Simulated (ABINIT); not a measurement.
# SiC (Moissanite 3C) (F-43m) in ABINIT: notebook

Aim: see how the results for SiC (Moissanite 3C) move with the level of theory and the settings. Levels: PBE, LDA, PBEsol, RPBE. Tasks: single point.

Program: ABINIT 10.8.3 (patched build). These are calculated values, not measurements. Logs are shortened: lines on timing, memory, paths and dates and some standing lists are left out, and cuts for length are marked. The log counts tension as positive stress, the text compression.

**The experiment to reproduce.**

From “Insight into the structural, elastic and electronic properties of a new orthorhombic 6O-SiC polytype”, 2020, pmc:7200658, for a bulk crystal of SiC: band gap 2.4 eV (indirect).

The results are compared with them further down.

## Step 1: The crystal as given

The structure is cubic, space group F-43m (No. 216). The conventional cell has a = 4.358 Å, b = 4.358 Å, c = 4.358 Å, α = 90.00°, β = 90.00°, γ = 90.00°. Around Si (site symmetry -43m) lie 4 C at 1.89 Å. C (site symmetry -43m) is surrounded by 4 Si at 1.89 Å.

## Step 2: Single point, PBE

Contents of run.abi:

```
# Pseudopotentials
pp_dirpath "./"
pseudos "Si.GGA_PBE-JTH.xml, C.GGA_PBE-JTH.xml"

# Structure
acell 3.0815713524 3.0815713524 3.0815713524 Angstrom
rprim
     0.0000000000     0.7071067812     0.7071067812
     0.7071067812     0.0000000000     0.7071067812
     0.7071067812     0.7071067812     0.0000000000
ntypat 2
znucl 14 6
natom 2
typat 1 2
xred
     0.0000000000     0.0000000000     0.0000000000
     0.7500000000     0.7500000000     0.7500000000

# Plane-wave basis
ecut 625.861884 eV
pawecutdg 45.0
pawxcdev 0

# k points
kptopt 1
ngkpt 10 10 10
nshiftk 1
shiftk 0.0 0.0 0.0

# Exchange and correlation
ixc 11

# Bands and occupations
nband 8
occopt 3
tsmear 0.05 eV

# SCF cycle
nstep 100
tolvrs 1.0e-9

# Output
iomode 3
prtwf 0
prtden 0
prteig 0
prtebands 0
enunit 2
```

Potentials or basis: JTH PAW PBE v2.0.

On the command line:

```bash
> abinit run.abi > log 2>&1
```

run.abo:

```text
.Version 10.8.3 of ABINIT
 Symmetries : space group F-4 3 m (#216); Bravais cF (face-center cubic)
================================================================================
 Values of the parameters that define the memory need of the present run
     intxc =       0    ionmov =       0      iscf =      17    lmnmax =       8
     lnmax =       4     mgfft =      27  mpssoang =       2    mqgrid =    3001
     natom =       2  nloc_mem =       2    nspden =       1   nspinor =       1
    nsppol =       1      nsym =      24    n1xccc =       1    ntypat =       2
    occopt =       3   xclevel =       2
       mpw =         748          nfft =       19683          nkpt =          47
 PAW method is used; the additional fine FFT grid is defined by:
   mgfftf=        36    nfftf =     46656
================================================================================
================================================================================

--------------------------------------------------------------------------------
------------- Echo of variables that govern the present computation ------------
--------------------------------------------------------------------------------
 -outvars: echo values of preprocessed input variables --------
            acell      5.8233258935E+00  5.8233258935E+00  5.8233258935E+00 Bohr
              amu      2.80855000E+01  1.20110000E+01
             ecut      2.30000000E+01 Hartree
           enunit           2
              ixc          11
         kptrlatt       10    0    0      0   10    0      0    0   10
          kptrlen      5.82332589E+01
            natom           2
            nband           8
            ngfft          27      27      27
          ngfftdg          36      36      36
             nkpt          47
            nstep         100
             nsym          24
           ntypat           2
           occopt           3
        pawecutdg      4.50000000E+01 Hartree
         pawxcdev           0
           prtden           0
        prtebands           0
           prteig           0
            prtwf           0
            rprim      0.0000000000E+00  7.0710678120E-01  7.0710678120E-01
                       7.0710678120E-01  0.0000000000E+00  7.0710678120E-01
                       7.0710678120E-01  7.0710678120E-01  0.0000000000E+00
          spgroup         216
           tolvrs      1.00000000E-09
           tsmear      1.83746611E-03 Hartree
            typat      1  2
           useylm           1
           xangst      0.0000000000E+00  0.0000000000E+00  0.0000000000E+00
                       3.2685000001E+00  3.2685000001E+00  3.2685000001E+00
            xcart      0.0000000000E+00  0.0000000000E+00  0.0000000000E+00
                       6.1765698426E+00  6.1765698426E+00  6.1765698426E+00
             xred      0.0000000000E+00  0.0000000000E+00  0.0000000000E+00
                       7.5000000000E-01  7.5000000000E-01  7.5000000000E-01
            znucl       14.00000    6.00000

================================================================================

 chkinp: Checking input parameters for consistency.

================================================================================
== DATASET  1 ==================================================================

--- !DatasetInfo
iteration_state: {dtset: 1, }
dimensions: {natom: 2, nkpt: 47, mband: 8, nsppol: 1, nspinor: 1, nspden: 1, mpw: 748, }
cutoff_energies: {ecut:  23.0, pawecutdg:  45.0, }
electrons: {nelect:   8.00000000E+00, charge:   0.00000000E+00, occopt:   3.00000000E+00, tsmear:   1.83746611E-03, }
meta: {optdriver: 0, ionmov: 0, optcell: 0, iscf: 17, paral_kgb: 0, }
...

 Exchange-correlation functional for the present dataset will be:
  GGA: Perdew-Burke-Ernzerhof functional - ixc=11
  J.P.Perdew, K.Burke, M.Ernzerhof, PRL 77, 3865 (1996)

 Real(R)+Recip(G) space primitive vectors, cartesian coordinates (Bohr,Bohr^-1):
 R(1)=  0.0000000  4.1177132  4.1177132  G(1)= -0.1214266  0.1214266  0.1214266
 R(2)=  4.1177132  0.0000000  4.1177132  G(2)=  0.1214266 -0.1214266  0.1214266
 R(3)=  4.1177132  4.1177132  0.0000000  G(3)=  0.1214266  0.1214266 -0.1214266
 Unit cell volume ucvol=  1.3963629E+02 bohr^3
 Angles (23,13,12)=  6.00000000E+01  6.00000000E+01  6.00000000E+01 degrees

 Coarse grid specifications (used for wave-functions):

 getcut: wavevector=  0.0000  0.0000  0.0000  ngfft=  27  27  27
         ecut(hartree)=     23.000   => boxcut(ratio)=   2.07117

 Fine grid specifications (used for densities):

 getcut: wavevector=  0.0000  0.0000  0.0000  ngfft=  36  36  36
         ecut(hartree)=     45.000   => boxcut(ratio)=   2.04720

--- Pseudopotential description ------------------------------------------------
- pspini: atom type   1  psp file is ./Si.GGA_PBE-JTH.xml
 Pseudopotential format is: paw10
 basis_size (lnmax)=  4 (lmn_size=  8), orbitals=   0   0   1   1
 Spheres core radius: rc_sph= 1.90944987
 Shapefunction is BESSEL type: shapef(r,l)=aa(1,l)*jl(q(1,l)*r)+aa(2,l)*jl(q(2,l)*r)
 Radius for shape functions =  1.60149249
 Compensation charge density is not taken into account in XC energy/potential

- pspini: atom type   2  psp file is ./C.GGA_PBE-JTH.xml
 Pseudopotential format is: paw10
 basis_size (lnmax)=  4 (lmn_size=  8), orbitals=   0   0   1   1
 Spheres core radius: rc_sph= 1.50736703
 Shapefunction is SIN type: shapef(r)=[sin(pi*r/rshp)/(pi*r/rshp)]**2
 Radius for shape functions =  1.30052589
 Compensation charge density is not taken into account in XC energy/potential

   7.28524040E+01                                ecore*ucvol(ha*bohr**3)
--------------------------------------------------------------------------------

[... 7 lines left out ...]

     iter   Etot(hartree)      deltaE(h)  residm     nres2
 ETOT  1  -9.7855754034821    -9.786E+00 4.541E-01 2.411E+01
 ETOT  2  -9.7516170301874     3.396E-02 4.833E-02 2.819E+00
 ETOT  3  -9.7487735021389     2.844E-03 1.367E-02 4.092E-01
 ETOT  4  -9.7488539660141    -8.046E-05 8.369E-04 4.515E-03
 ETOT  5  -9.7488436258787     1.034E-05 3.005E-04 5.024E-04
 ETOT  6  -9.7488484925875    -4.867E-06 2.471E-04 3.548E-05
 ETOT  7  -9.7488483766184     1.160E-07 8.734E-05 6.359E-07
 ETOT  8  -9.7488484034813    -2.686E-08 7.042E-05 1.713E-07
 ETOT  9  -9.7488484078029    -4.322E-09 2.423E-05 5.380E-08
 ETOT 10  -9.7488484079400    -1.371E-10 1.932E-05 2.303E-09
 ETOT 11  -9.7488484081472    -2.072E-10 6.546E-06 6.802E-10

 At SCF step   11       nres2   =  6.80E-10 < tolvrs=  1.00E-09 =>converged.

 Cartesian components of stress tensor (hartree/bohr^3)
  sigma(1 1)= -9.62821394E-05  sigma(3 2)=  0.00000000E+00
  sigma(2 2)= -9.62821394E-05  sigma(3 1)=  0.00000000E+00
  sigma(3 3)= -9.62821394E-05  sigma(2 1)=  0.00000000E+00

--- !ResultsGS
iteration_state: {dtset: 1, }
comment   : Summary of ground state results
lattice_vectors:
- [  0.0000000,   4.1177132,   4.1177132, ]
- [  4.1177132,   0.0000000,   4.1177132, ]
- [  4.1177132,   4.1177132,   0.0000000, ]
lattice_lengths: [   5.82333,    5.82333,    5.82333, ]
lattice_angles: [ 60.000,  60.000,  60.000, ] # degrees, (23, 13, 12)
lattice_volume:   1.3963629E+02
convergence: {deltae: -2.072E-10, res2:  6.802E-10, residm:  6.546E-06, diffor: null, }
etotal    :  -9.74884841E+00
entropy   :   0.00000000E+00
fermie    :   3.10543084E-01
cartesian_stress_tensor: # hartree/bohr^3
- [ -9.62821394E-05,   0.00000000E+00,   0.00000000E+00, ]
- [  0.00000000E+00,  -9.62821394E-05,   0.00000000E+00, ]
- [  0.00000000E+00,   0.00000000E+00,  -9.62821394E-05, ]
pressure_GPa:   2.8327E+00
xred      :
- [  0.0000E+00,   0.0000E+00,   0.0000E+00, Si]
- [  7.5000E-01,   7.5000E-01,   7.5000E-01,  C]
cartesian_forces: # hartree/bohr
- [  3.26958809E-29,   3.26958809E-29,  -9.80876426E-29, ]
- [ -3.26958809E-29,  -3.26958809E-29,   9.80876426E-29, ]
force_length_stats: {min:   1.08439969E-28, max:   1.08439969E-28, mean:   1.08439969E-28, }
...

 Integrated electronic density in atomic spheres:
 ------------------------------------------------
 Atom  Sphere_radius  Integrated_density
    1        1.90945          1.69142480
    2        1.50737          2.56299840

================================================================================

 ----iterations are completed or convergence reached----

 Mean square residual over all n,k,spin=   36.810E-09; max=  65.457E-07
 reduced coordinates (array xred) for    2 atoms
       0.000000000000      0.000000000000      0.000000000000
       0.750000000000      0.750000000000      0.750000000000
 rms dE/dt=  3.8080E-28; max dE/dt=  5.3853E-28; dE/dt below (all hartree)
    1       0.000000000000      0.000000000000     -0.000000000000
    2       0.000000000000      0.000000000000      0.000000000000

 cartesian coordinates (angstrom) at end:
    1      0.00000000000000     0.00000000000000     0.00000000000000
    2      3.26850000005054     3.26850000005054     3.26850000005054

 cartesian forces (hartree/bohr) at end:
    1      0.00000000000000     0.00000000000000    -0.00000000000000
    2     -0.00000000000000    -0.00000000000000     0.00000000000000
 frms,max,avg= 6.2607845E-29 9.8087643E-29   0.000E+00  0.000E+00  0.000E+00 h/b

 cartesian forces (eV/Angstrom) at end:
    1      0.00000000000000     0.00000000000000    -0.00000000000000
    2     -0.00000000000000    -0.00000000000000     0.00000000000000
 frms,max,avg= 3.2194248E-27 5.0438694E-27   0.000E+00  0.000E+00  0.000E+00 e/A
 length scales=  5.823325893479  5.823325893479  5.823325893479 bohr
              =  3.081571352400  3.081571352400  3.081571352400 angstroms
 Fermi (or HOMO) energy (hartree) =   0.31054   Average Vxc (hartree)=  -0.42071
 Eigenvalues (hartree) for nkpt=  47  k points:
 kpt#   1, nband=  8, wtk=  0.00100, kpt=  0.0000  0.0000  0.0000 (reduced coord)
  -0.28226    0.28484    0.28484    0.28484    0.51209    0.55204    0.55204    0.55204
      occupation numbers for kpt#   1
   2.00000    2.00000    2.00000    2.00000    0.00000    0.00000    0.00000    0.00000
 prteigrs : prtvol=0 or 1, do not print more k-points.

 Fermi (or HOMO) energy (eV) =   8.45031   Average Vxc (eV)= -11.44807
 Eigenvalues (   eV  ) for nkpt=  47  k points:
 kpt#   1, nband=  8, wtk=  0.00100, kpt=  0.0000  0.0000  0.0000 (reduced coord)
  -7.68074    7.75078    7.75078    7.75078   13.93455   15.02177   15.02177   15.02177
 prteigrs : prtvol=0 or 1, do not print more k-points.

--- !EnergyTerms
iteration_state     : {dtset: 1, }
comment             : Components of total free energy in Hartree
kinetic             :  5.07497876545182E+00
hartree             :  1.17261736384681E+00
xc                  : -4.62217233064312E+00
Ewald energy        : -1.04656108773520E+01
psp_core            :  5.21729746777271E-01
local_psp           : -4.02226946269258E+00
PAW spherical_terms :  2.59188467108331E+00
internal            : -9.74884212352854E+00
'-kT*entropy'       : -5.86900156642139E-10
total_energy        : -9.74884212411544E+00
total_energy_eV     : -2.65279508490395E+02
...

--- !EnergyTermsDC
iteration_state     : {dtset: 1, }
comment             : '"Double-counting" decomposition of free energy'
band_energy         :  5.39381123607253E-01
Ewald energy        : -1.04656108773520E+01
psp_core            :  5.21729746777271E-01
xc_dc               : -1.75493562857272E+00
PAW spherical_terms :  1.41058722797994E+00
internal            : -9.74884840756030E+00
'-kT*entropy'       : -5.86900156642139E-10
total_energy_dc     : -9.74884840814720E+00
total_energy_dc_eV  : -2.65279679487611E+02
...

--- !EnergyTermsWithPAWCore
iteration_state     : {dtset: 1, }
comment             : 'Components of total free energy, including PAW core contributions'
Total energy        : -3.28154920879469E+02
Total energy DC     : -3.28154927163501E+02
Total energy (eV)   : -8.92955030057057E+03
Total energy DC (eV): -8.92955047156778E+03
...

 Cartesian components of stress tensor (hartree/bohr^3)
  sigma(1 1)= -9.62821394E-05  sigma(3 2)=  0.00000000E+00
  sigma(2 2)= -9.62821394E-05  sigma(3 1)=  0.00000000E+00
  sigma(3 3)= -9.62821394E-05  sigma(2 1)=  0.00000000E+00

-Cartesian components of stress tensor (GPa)         [Pressure=  2.8327E+00 GPa]
- sigma(1 1)= -2.83271834E+00  sigma(3 2)=  0.00000000E+00
- sigma(2 2)= -2.83271834E+00  sigma(3 1)=  0.00000000E+00
- sigma(3 3)= -2.83271834E+00  sigma(2 1)=  0.00000000E+00

== END DATASET(S) ==============================================================
================================================================================

 -outvars: echo values of variables after computation  --------
            acell      5.8233258935E+00  5.8233258935E+00  5.8233258935E+00 Bohr
           etotal     -9.7488484081E+00
            fcart      3.2695880866E-29  3.2695880866E-29 -9.8087642599E-29
                      -3.2695880866E-29 -3.2695880866E-29  9.8087642599E-29
            rprim      0.0000000000E+00  7.0710678120E-01  7.0710678120E-01
                       7.0710678120E-01  0.0000000000E+00  7.0710678120E-01
                       7.0710678120E-01  7.0710678120E-01  0.0000000000E+00
           strten     -9.6282139429E-05 -9.6282139429E-05 -9.6282139429E-05
                       0.0000000000E+00  0.0000000000E+00  0.0000000000E+00
           xangst      0.0000000000E+00  0.0000000000E+00  0.0000000000E+00
                       3.2685000001E+00  3.2685000001E+00  3.2685000001E+00
             xred      0.0000000000E+00  0.0000000000E+00  0.0000000000E+00
                       7.5000000000E-01  7.5000000000E-01  7.5000000000E-01
 Calculation completed.
```

It took 9.1 s on 1 thread of Arm Neoverse V2, shared host; peak memory 0.09 GiB.

Results:

```yaml
Free_energy: -265.2797 eV
Pressure: 2.8 GPa
Band_gap_on_the_k_mesh: 1.36 eV, indirect (least direct gap 4.57 eV)
Valence_electrons_inside_the_program's_atomic_spheres: Si 1.69; C 2.56
```

## Step 3: Single point, LDA

run.abi, as its differences from that of step 2:

```diff
@@ -21,3 +21,2 @@
 pawecutdg 45.0
-pawxcdev 0
 
@@ -30,3 +29,3 @@
 # Exchange and correlation
-ixc 11
+ixc 7
```

Potentials or basis: JTH PAW PBE v2.0.

On the command line:

```bash
> abinit run.abi > log 2>&1
```

Run time: 8 s. Hardware: 1 thread of Arm Neoverse V2, shared host; peak memory 0.07 GiB.

It converged, with:

* Free energy: -266.5692 eV
* Pressure: -4.2 GPa
* Band gap on the k mesh: 1.31 eV, indirect (least direct gap 4.53 eV)
* Valence electrons inside the program's atomic spheres: Si 1.70; C 2.56

Levels at points of the mesh, in eV from the valence-band top:
```
           k point  band 2  band 3  band 4  band 5  band 6  band 7
(0.00, 0.00, 0.00)    0.00    0.00    0.00    6.23    7.17    7.17
(0.50, 0.00, 0.00)   -8.60   -1.07   -1.07    5.38    7.16    7.16
(0.50, 0.50, 0.00)   -7.86   -3.22   -3.22    1.31    4.19   13.92
```

Caveat: the PAW data sets were made with another functional, which shifts forces and pressure a little.

## Step 4: Single point, PBEsol

run.abi, as its differences from that of step 3:

```diff
@@ -21,2 +21,3 @@
 pawecutdg 45.0
+pawxcdev 0
 
@@ -29,3 +30,3 @@
 # Exchange and correlation
-ixc 7
+ixc -116133
```

On the command line:

```bash
> abinit run.abi > log 2>&1
```

Wall time 12 s (1 thread of Arm Neoverse V2, shared host); peak memory 0.09 GiB.

It converged, with:

```
Free energy                                           : -264.7387 eV
Pressure                                              : -0.6 GPa
Band gap on the k mesh                                : 1.24 eV, indirect (least direct gap 4.47 eV)
Valence electrons inside the program's atomic spheres : Si 1.69; C 2.55
```

Levels at points of the mesh, in eV from the valence-band top:
| k point | band 1 | band 2 | band 3 | band 4 | band 5 | band 6 | band 7 | band 8 |
| --- | --- | --- | --- | --- | --- | --- | --- | --- |
| (0.00, 0.00, 0.00) | -15.45 | 0.00 | 0.00 | 0.00 | 6.14 | 7.21 | 7.21 | 7.21 |
| (0.50, 0.00, 0.00) | -11.85 | -8.62 | -1.07 | -1.07 | 5.37 | 7.16 | 7.16 | 9.91 |
| (0.50, 0.50, 0.00) | -10.38 | -7.86 | -3.23 | -3.23 | 1.24 | 4.20 | 14.02 | 14.02 |

Caveat: the PAW data sets were made with another functional, which shifts forces and pressure a little.

(Continued in part 2 of 2.)
